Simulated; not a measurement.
**From the elastic tensor of Li2HfN2 to moduli and sound speeds**

Level of theory: DFT PBE, scalar-relativistic, plane waves, PAW. Plane waves to 420 eV; Γ-centred k mesh 9×9×6; fixed occupations. No spin polarisation.

The structure is trigonal, space group P-3m1 (No. 164). Conventional cell: a = 3.259 Å, b = 3.259 Å, c = 5.469 Å, α = 90.00°, β = 90.00°, γ = 120.00°. Li (site symmetry 3m) is surrounded by 4 N at 2.08 to 2.17 Å and 3 Li at 2.28 Å. Hf (site symmetry -3m) is surrounded by 6 N at 2.24 Å. N (site symmetry 3m) has 4 Li at 2.08 to 2.17 Å and 3 Hf at 2.24 Å as nearest neighbours.

Spin–orbit coupling is left out, which can shift energies with elements as heavy as these.

Relaxed-ion constants (GPa, on the Cartesian axes of the calculation):
```
362.2  63.6  54.1  20.1   0.0   0.0
 63.6 362.2  54.1 -20.1   0.0   0.0
 54.1  54.1 193.5   0.0   0.0   0.0
 20.1 -20.1   0.0 108.4   0.0   0.0
  0.0   0.0   0.0   0.0 108.4  20.1
  0.0   0.0   0.0   0.0  20.1 149.3
```

Density 7.278 g/cm³; 5 atoms in 50.29 Å³.

The values that follow are for a polycrystal of randomly turned grains, by Hill's mean where one number stands.

With S = C⁻¹: B_V = (C11+C22+C33+2(C12+C13+C23))/9, G_V = (C11+C22+C33−C12−C13−C23+3(C44+C55+C66))/15, 1/B_R = S11+S22+S33+2(S12+S13+S23), 15/G_R = 4(S11+S22+S33−S12−S13−S23)+3(S44+S55+S66); Hill is their mean. Then v_l = √((B+4G/3)/ρ), v_t = √(G/ρ), v_m = [(2/v_t³+1/v_l³)/3]^(−1/3) and Θ = (ħ/k_B)·v_m·(6π²n/V)^(1/3) for n atoms in the volume V; E = 9BG/(3B+G), ν = (3B−2G)/(2(3B+G)) and A^U = 5G_V/G_R + B_V/B_R − 6.

```json
{
 "Bulk modulus, Voigt / Reuss / Hill": "140.2 / 128.3 / 134.2 GPa",
 "Shear modulus, Voigt / Reuss / Hill": "123.0 / 114.6 / 118.8 GPa",
 "Young's modulus": "275 GPa",
 "Poisson ratio": "0.158",
 "Pugh ratio B/G": "1.13",
 "Universal anisotropy index": "0.46",
 "Longitudinal and transverse sound speeds": "6341 and 4040 m/s",
 "Debye temperature from the mean sound speed": "612 K"
}
```

Whether Li2HfN2 exists in this form wasn't checked.

The PBE elastic-constant run behind this (5 atoms in its input) took 6.3 min (wall time) on one thread (processor not recorded). The program was a development build.
